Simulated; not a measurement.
Is this BeS structure a true minimum?

Level of theory: DFT PBE, scalar-relativistic, plane waves, PAW. Plane waves to 420 eV, a k mesh through Γ of 8×8×8 on the computed 2-atom cell and Gaussian smearing (0.02 eV); no spin polarisation.

The cell below (2 atoms, F-43m (No. 216)) is relaxed within its symmetry. It is a trial structure, and others of BeS can lie lower.

```yaml
crystal:
  lattice:
    - [0.00000, 2.43806, 2.43806]
    - [2.43806, 0.00000, 2.43806]
    - [2.43806, 2.43806, 0.00000]
  atoms:
    - { symbol: Be, position: [0.00000, 0.00000, 0.00000] }
    - { symbol: S, position: [0.75000, 0.75000, 0.75000] }
```

For the test a repeat of it with 8 atoms was strained at random by about 1.5 %, the atoms were moved at random (σ = 0.15 Å), and all was relaxed without symmetry on a coarse k mesh with 0.1 eV smearing.

Task: What happens?

Result: It returns to F-43m (No. 216), within 1 meV/atom of the start's energy. So it is a local minimum, stable against the distortions that fit this cell and this draw; softer or longer ones aren't excluded.

Cost: 3 runs of about 1.2 core-minutes in all, on Arm Neoverse V2 (shared hosts).